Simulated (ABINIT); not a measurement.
A run of ABINIT 10.8.3 (patched build):

File run.abi:

```
# Pseudopotentials
pp_dirpath "./"
pseudos "Yb.GGA_PBE-JTH.xml, S.GGA_PBE-JTH.xml"

# Structure
structure "poscar:POSCAR"
natom 2

# Plane-wave basis
ecut 544.227725 eV
pawecutdg 40.0

# k points
kptopt 1
ngkpt 8 8 8
nshiftk 1
shiftk 0.0 0.0 0.0

# Exchange and correlation
ixc 11

# Bands and occupations
nband 23
occopt 3
tsmear 0.05 eV

# Spin
nsppol 2
spinat
     0.0000000000     0.0000000000     1.0000000000
     0.0000000000     0.0000000000     0.0000000000

# SCF cycle
nstep 100
tolvrs 1.0e-9

# Output
iomode 3
prtwf 0
prtden 0
prteig 0
prtebands 0
enunit 1
```

Contents of POSCAR:

```
YbS
1.0
    0.0000000000      2.8385000000      2.8385000000
    2.8385000000      0.0000000000      2.8385000000
    2.8385000000      2.8385000000      0.0000000000
Yb S
1 1
Direct
    0.5000000000      0.5000000000      0.5000000000  Yb
    0.0000000000      0.0000000000      0.0000000000  S
```

Potentials or basis: JTH PAW PBE v2.0.

Run with:

```bash
$ abinit run.abi > log 2>&1
```

Hardware: 1 thread of Arm Neoverse V2 (shared host).

Q: How long does it take, and how much memory?

A: It took 3.2 min on 1 thread of Arm Neoverse V2, on a shared host, peak memory 0.19 GiB. Counts: scf iterations 46, mpi ranks 1, k points 29, bands 23, plane waves 1331.
